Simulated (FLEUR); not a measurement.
CeO2:

```
Ce O
1.0
     0.00000    2.70365    2.70365
     2.70365    0.00000    2.70365
     2.70365    2.70365    0.00000
Ce O
1 2
Direct
  0.00000 0.00000 0.00000
  0.75000 0.75000 0.75000
  0.25000 0.25000 0.25000
```

| Property | Result |
| --- | --- |
| Program | FLEUR MaX-R8.1 (later development tree) |
| Task | single point |
| Functional | PBEsol |
| Potentials or basis | all-electron |
| Basis | FLAPW |
| Kmax | 4.59 1/bohr |
| k mesh | 9 × 9 × 9 |
| Occupations | fermi-dirac, width 0.05 eV |
| Spin | collinear spin, ferromagnetic start |
| Starting moments | [1.0, 0.0, 0.0] μB |
| Gmax | 14.2 1/bohr |
| Muffin-tin radii | Ce 2.41, O 1.57 bohr |
| lmax | Ce 10, O 8 |
| lnonsphr | Ce 10, O 8 |
| Local orbitals a species | Ce 5, O 3 |
| Max iterations | 60 |
| Mixing factor | 0.05 |
| Mixer | Anderson |

On this cell: largest force zero by symmetry; net moment 0.00 μB per cell; band gap on the k mesh 2.07 eV, indirect (least direct gap 2.13 eV).

The same run follows on a disturbed copy (atoms moved at random, drawn with an rms of 0.05 Å):

```
Ce O
1.0
     0.00000    2.70365    2.70365
     2.70365    0.00000    2.70365
     2.70365    2.70365    0.00000
Ce O
1 2
Direct
  0.97666 0.97858 0.02946
  0.75680 0.74764 0.75484
  0.24996 0.24353 0.25325
```

Q: What changes?

A: The energy moves by +18.8 meV/atom; largest force 0.871 eV/Å; net moment 0.00 μB per cell; band gap on the k mesh 2.08 eV, indirect (least direct gap 2.12 eV).

Forces in eV/Å, atoms in the order of the input:
```
Ce  -0.140  0.037  0.859
O   -0.021 -0.121 -0.592
O    0.161  0.084 -0.266
```

Caveats: the magnetic or orbital state may not be the lowest; spin-orbit coupling is left out, which moves the levels of the heavy elements; an odd mesh through Γ misses points on the zone boundary, where band edges often lie; without U or exact exchange the f levels are misplaced, which can shift volumes.

Run times: of two timed runs behind this (PBEsol single point; inputs of 3 atoms), the shorter took 50 s of wall time and the longer 32 min, on 4 MPI ranks of Intel Xeon 6975P-C (Granite Rapids). Launch command: `inpgen -f crystal.txt -profile fastHighL; mpirun -n 4 fleur_MPI -pe_per_kpt 1`. The hosts were shared with other jobs.
